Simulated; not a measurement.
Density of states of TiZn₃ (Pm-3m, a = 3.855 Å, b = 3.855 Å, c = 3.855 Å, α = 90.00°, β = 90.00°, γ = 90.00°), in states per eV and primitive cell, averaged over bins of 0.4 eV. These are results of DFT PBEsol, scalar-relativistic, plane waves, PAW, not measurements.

Cutoff 420 eV; k points 10×10×10 on the computed 4-atom cell (Γ-centred); Gaussian smearing, width 0.10 eV; no spin polarisation.

The cell is relaxed at this level. The states (both spins) are summed by tetrahedra on a 15×15×15 mesh at the self-consistent density. Energies are bin centres; the table starts no lower than −8 eV and ends at 6 eV, or lower where the solved bands end.

It is a metal at this level.

| E − E_F (eV) | total | Zn 3d | Ti 3d | Zn 4s | Ti 4s |
| --- | --- | --- | --- | --- | --- |
| -7.85 | 2.32 | 1.37 | 0.03 | 0.79 | 0.10 |
| -7.45 | 18.96 | 17.65 | 0.25 | 0.75 | 0.24 |
| -7.05 | 21.47 | 20.71 | 0.16 | 0.36 | 0.16 |
| -6.65 | 26.99 | 26.48 | 0.12 | 0.31 | 0.05 |
| -6.25 | 7.12 | 6.58 | 0.05 | 0.42 | 0.05 |
| -5.85 | 0.88 | 0.27 | 0.07 | 0.45 | 0.06 |
| -5.45 | 0.75 | 0.15 | 0.08 | 0.41 | 0.08 |
| -5.05 | 0.66 | 0.12 | 0.06 | 0.34 | 0.11 |
| -4.65 | 0.71 | 0.11 | 0.07 | 0.36 | 0.14 |
| -4.25 | 0.89 | 0.11 | 0.10 | 0.43 | 0.19 |
| -3.85 | 0.97 | 0.10 | 0.13 | 0.47 | 0.20 |
| -3.45 | 0.96 | 0.10 | 0.12 | 0.53 | 0.13 |
| -3.05 | 1.20 | 0.12 | 0.18 | 0.70 | 0.08 |
| -2.65 | 1.42 | 0.13 | 0.31 | 0.73 | 0.09 |
| -2.25 | 1.29 | 0.09 | 0.38 | 0.56 | 0.10 |
| -1.85 | 1.40 | 0.07 | 0.47 | 0.41 | 0.14 |
| -1.45 | 1.69 | 0.07 | 0.67 | 0.34 | 0.14 |
| -1.05 | 2.14 | 0.07 | 1.04 | 0.25 | 0.10 |
| -0.65 | 2.86 | 0.07 | 1.79 | 0.13 | 0.08 |
| -0.25 | 3.63 | 0.08 | 2.64 | 0.07 | 0.06 |
| 0.15 | 2.43 | 0.05 | 1.85 | 0.02 | 0.03 |
| 0.55 | 1.44 | 0.03 | 1.16 | 0.02 | 0.02 |
| 0.95 | 1.36 | 0.03 | 1.06 | 0.02 | 0.01 |
| 1.35 | 1.28 | 0.03 | 0.99 | 0.02 | 0.03 |
| 1.75 | 4.12 | 0.04 | 3.48 | 0.13 | 0.13 |
| 2.15 | 3.59 | 0.05 | 2.36 | 0.20 | 0.34 |
| 2.55 | 2.56 | 0.03 | 1.32 | 0.21 | 0.23 |
| 2.95 | 1.64 | 0.02 | 0.65 | 0.17 | 0.10 |
| 3.35 | 1.13 | 0.01 | 0.34 | 0.15 | 0.05 |
| 3.75 | 0.70 | 0.00 | 0.15 | 0.18 | 0.02 |
| 4.15 | 3.05 | 0.02 | 0.98 | 1.12 | 0.23 |
| 4.55 | 1.99 | 0.01 | 0.44 | 0.59 | 0.12 |
| 4.95 | 1.68 | 0.01 | 0.27 | 0.40 | 0.09 |
| 5.35 | 1.59 | 0.01 | 0.20 | 0.33 | 0.06 |
| 5.75 | 1.59 | 0.01 | 0.17 | 0.26 | 0.06 |

The columns after the total are the Löwdin projections on the occupied valence shells of the potentials. The rest of the total lies in shells that are empty in the free atom, which aren't projected, and between the atoms.

Spin polarisation was left out, and a magnetic state may lie lower.

Cost: 1 run of about 0.59 core-minutes, on Arm Neoverse V1 (shared hosts).